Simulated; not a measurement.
Y: other elements on the same sites

These are results of DFT PBEsol, scalar-relativistic, plane waves, PAW, not measurements. Settings: 420 eV cutoff, 14×14×14 k-mesh, Gaussian smearing of 0.10 eV, no spin polarisation.

The relaxed crystal:

```
Y
1.0
     0.00000    2.48847    2.48847
     2.48847    0.00000    2.48847
     2.48847    2.48847    0.00000
Y
1
Direct
  0.00000 0.00000 0.00000
```

Each substitution replaces an element on all its sites; cell and atoms are then relaxed within the symmetry of the start. The crystals needn't be the stable forms of their compositions. Lengths are those of the primitive cell. Mesh and smearing follow each crystal's size and gap, and all runs are without spin polarisation.

Spin-orbit coupling is left out, which matters for the bands and energies of heavy elements.

Problem. Give the relaxed structure after Y→Sc.

Solution.
```
Sc
1.0
     0.00000    2.27601    2.27601
     2.27601    0.00000    2.27601
     2.27601    2.27601    0.00000
Sc
1
Cartesian
  0.0000 0.0000 0.0000
```
The structure is cubic, space group Fm-3m (No. 225). The conventional cell has a = 4.552 Å, b = 4.552 Å, c = 4.552 Å, α = 90.00°, β = 90.00°, γ = 90.00°. Around Sc (site symmetry m-3m) lie 12 Sc at 3.22 Å.

Problem. Give the relaxed structure after Y→Al.

Solution.
```
Al
1.0
     0.00000    2.00787    2.00787
     2.00787    0.00000    2.00787
     2.00787    2.00787    0.00000
Al
1
Direct
  0.00000 0.00000 0.00000
```
It takes space group Fm-3m (No. 225, cubic). Conventional cell: a = 4.016 Å, b = 4.016 Å, c = 4.016 Å, α = 90.00°, β = 90.00°, γ = 90.00°. Al (site symmetry m-3m) has 12 Al at 2.84 Å as nearest neighbours.

Run times: 7 of the runs behind this (PBEsol cell relaxation) took 5 to 9.7 s of wall time each (median 8 s), on one thread of Arm Neoverse V1 or Arm Neoverse V2. Launch command: `dft run input.yaml --threads 1 --pin off --max-ram 2560MiB --backend cpu --events-out ev --progress --plain --runs-dir out`. The hosts were shared with other jobs. The program was a development build.
